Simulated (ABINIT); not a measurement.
Runs of ABINIT 10.8.3 (patched build) on Si. It takes space group Fd-3m (No. 227, cubic). Conventional cell: a = 5.444 Å, b = 5.444 Å, c = 5.444 Å, α = 90.00°, β = 90.00°, γ = 90.00°. Si (site symmetry -43m) is surrounded by 4 Si at 2.36 Å. 

```tsv
task	level	potentials or basis	cutoff (eV)	fine-grid cutoff	gap on the mesh (eV)	pressure (GPa)	V0 of scaled cells (Å³/atom)	B0 (GPa)
band structure	PBE	PseudoDojo NC SR PBE v0.4.1 standard	490	-	0.62	1.3	-	-
equation of state	PBE	PseudoDojo NC SR PBE v0.4.1 standard	490	-	-	-	20.45	88
band structure	PBE	PseudoDojo NC SR PBE v0.5 standard	490	-	0.62	1.3	-	-
equation of state	LDA-PZ	JTH PAW LDA v2.0	408	816.342 eV	-	-	19.71	97
band structure	AM05	PseudoDojo NC SR PBEsol v0.4.1 standard	490	-	(a)	(b)	-	-
```

Alike in all rows: no spin polarisation; cell as given; k mesh 8 × 8 × 8; smearing fermi-dirac 0.05 eV.

Problem. Fill in the values left out.

Solution. (a) 0.55; (b) -0.7.

Caveats: pressures at fixed basis lie under the slope of the energies (some runs); the potentials were made for another functional, which shifts forces and pressure (some runs).

A k mesh can miss the band edges.

Wall times with 2 atoms in the input: AM05 band structure, 17 s; PBE band structure (2 runs), 18 to 24 s each; LDA-PZ equation of state, 22 s; PBE equation of state, 27 s. They ran on one thread of Arm Neoverse V1 or Arm Neoverse V2. Launch command: `abinit run.abi > log 2>&1`. This isn't a like-for-like benchmark. The hosts were shared, so the times are rough.
